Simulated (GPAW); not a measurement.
Set up this calculation in GPAW 26.7.0, as an ASE script.

```
Task                : band structure
Functional          : revPBE
Potentials or basis : the program's PAW data sets (release 1.2.1) made for this functional
Cutoff              : 600 eV
Basis               : pw
k mesh              : 5 × 5 × 4
Occupations         : fermi-dirac, width 0.05 eV
Spin                : no spin polarisation
Maxiter             : 150
Band path           : GXMGZRAZ,XR,MA
Band points         : 100
```

The structure of ZnCdSe2 lies in POSCAR:

```
ZnCdSe2
1.0
    4.1504522600      0.0000000000      0.0000000000
    0.0000000000      4.1504522600      0.0000000000
    0.0000000000      0.0000000000      5.9619723100
Cd Se Zn
1 2 1
Direct
    0.0000000000      0.0000000000      0.0000000000
    0.5000000000      0.0000000000      0.2739225900
    0.0000000000      0.5000000000      0.7260774100
    0.5000000000      0.5000000000      0.5000000000
```

The cell comes from a database or a generator and needn't be the stable form of this composition.

One way to write it, as run:

run.py

```python
from ase.dft.bandgap import bandgap
from ase.io import read, write
from ase.units import Bohr, GPa
from gpaw import GPAW, PW
from gpaw.elf import elf_from_dft_calculation

atoms = read('POSCAR')

calc = GPAW(mode=PW(600),
            xc='revPBE',
            kpts={'size': (5, 5, 4), 'gamma': True},
            occupations={'name': 'fermi-dirac', 'width': 0.05},
            nbands=31,
            convergence={'density': 1e-05, 'energy': 1e-05},
            maxiter=150,
            txt='gpaw.txt')
atoms.calc = calc
energy = atoms.get_potential_energy()
forces = atoms.get_forces()
stress = atoms.get_stress()
calc.write('gs.gpw')
write('result.traj', atoms)
print(f'Energy: {energy:.6f} eV')
print('Forces (eV/A):')
print(forces.round(4))
print('Stress (GPa):', (stress / GPa).round(3))
print('Fermi level:', round(calc.get_fermi_level(), 4), 'eV')
print(f'Gap: {bandgap(calc)[0]:.4f} eV, direct: {bandgap(calc, direct=True)[0]:.4f} eV')

# fields on the real-space grid
write('density.cube', atoms, data=calc.get_pseudo_density() * Bohr**3)
write('potential.cube', atoms, data=calc.get_electrostatic_potential())
write('elf.cube', atoms, data=elf_from_dft_calculation(calc).data)

path = atoms.cell.bandpath('GXMGZRAZ,XR,MA', npoints=100, eps=1e-4)
bs_calc = calc.fixed_density(kpts=path, symmetry='off', nbands=51,
                             convergence={'bands': 'CBM+6.0', 'eigenstates': 1e-6}, txt='bands.txt')
bs = bs_calc.band_structure()
bs.write('bs.json')
print(f'Gap on the path: {bandgap(bs_calc)[0]:.4f} eV')
```

Potentials or basis: the program's PAW data sets (release 1.2.1) made for this functional, pw.

Launch:

```sh
$ OMP_NUM_THREADS=1 python run.py
```

Results of the run:

```yaml
Pressure: 3.1 GPa
Largest_force: 0.064 eV/Å
Band_gap_on_the_k_mesh: 0.91 eV, direct
Band_gap_along_the_path: 0.91 eV, direct
```

It took 3.8 min on 1 thread of Arm Neoverse V1, with other jobs on the host, peak memory 0.62 GiB.
